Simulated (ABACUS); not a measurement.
# InTe: equation of state with PBE

InTe:

```
Te In
1.0
     0.00000    3.08000    3.08000
     3.08000    0.00000    3.08000
     3.08000    3.08000    0.00000
Te In
1 1
Direct
  0.50000 0.50000 0.50000
  0.00000 0.00000 0.00000
```

```json
{
 "Program": "ABACUS 3.10.1",
 "Task": "equation of state",
 "Functional": "PBE",
 "Potentials or basis": "PseudoDojo NC SR 0.4.1 PBE standard",
 "Cutoff": "1361 eV",
 "Density cutoff": "5442 eV",
 "Basis": "DZP LCAO (the cutoffs set its grid)",
 "k mesh": "8 × 8 × 8",
 "Occupations": "fermi-dirac, width 0.05 eV",
 "Spin": "no spin polarisation",
 "Orbital files": "Te Te_confined-atom_8au_2s2p2d.orb, In In_confined-atom_8au_2s2p2d.orb",
 "Radial cutoff of the potentials (pseudo_rcut)": "10 bohr",
 "SCF threshold on the density": "1e-07",
 "Max SCF steps": "100",
 "Eigensolver": "genelpa",
 "Mixing": "broyden",
 "Mixing share": "0.7",
 "Symmetry key": "1",
 "Bands": "19"
}
```

```json
{
  "Equilibrium volume": "31.68 Å³/atom (rough: see the caveat)",
  "Bulk modulus": "37 GPa (rough)"
}
```

Energy against volume, from the lowest point:
```tsv
volume (Å³/atom)	energy (meV/atom)
27.465	86.05
28.049	60.41
28.634	39.99
29.218	24.32
29.802	12.70
30.387	4.62
30.971	0.00
```

All runs of the series together: 45 s on 4 threads of AMD EPYC 7B13 (Zen 3), with other jobs on the host.

Caveat: the atomic orbitals were generated for these runs and aren't a published set; the minimum lies near or beyond the end of the volumes run; the basis of atomic orbitals isn't converged, which shifts pressures, moduli and gaps. Spin-orbit coupling is left out, which matters for the levels of Te.
